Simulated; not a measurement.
The calculation used DFT PBE, scalar-relativistic, plane waves, PAW. Settings: cutoff 420 eV, Γ-centred meshes no coarser than 0.19 Å⁻¹ for metals and 0.3 Å⁻¹ for insulators (2π included), Gaussian smearing.

Temperature and zero-point effects are left out. Larger cells and other orderings weren't all tried, so the list isn't exhaustive. For metals, differences of a few meV/atom aren't resolved. No run is spin-polarised.

Which is lower for V3Si, the A15 or the Cu3Au (L1_2) structure, and by how much?

The A15 structure, by 151 meV/atom. It takes 13.0 Å³/atom against 13.2.

Cost: 4 of the runs behind this (PBE cell relaxation) needed 8.2 to 94 s of wall time each, on 1 to 2 threads of Arm Neoverse N1 or Intel Xeon at 2.7 GHz. The hosts were shared, and the program was a development build.
